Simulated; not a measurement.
The calculation used DFT PBEsol, scalar-relativistic, plane waves, PAW.

Plane waves to 420 eV, a k mesh through Γ of 12×12×12 on the computed 4-atom cell and Gaussian smearing (0.10 eV); no spin polarisation.

Structure with the computed forces (eV/Å) in the last three columns:

```xyz
4
Lattice="-0.2786 2.6876 4.8364 2.0626 0.0000 4.6911 2.3411 2.6876 -0.1453" Properties=species:S:1:pos:R:3:forces:R:3 pbc="T T T" pressure_GPa=8.02
Si    2.0626    4.0647    4.6911    0.0000   -0.9150    0.0000
Si    2.0626    1.7466    4.6911    0.0000   -0.9100    0.0000
Si    1.8117    2.4695    7.5495    1.7480    0.9120   -1.0290
Si    2.3134    2.4695    1.8327   -1.7480    0.9120    1.0290
```

Stress tensor (GPa, compression positive):

```
14.33  0.00  7.24
 0.00  3.19  0.00
 7.24  0.00  6.54
```

This form isn't the element's structure at ambient conditions.

Cost: the PBEsol single point behind this (4 atoms in its input) took 21 s of wall time on one thread (processor not recorded). The program was a development build.
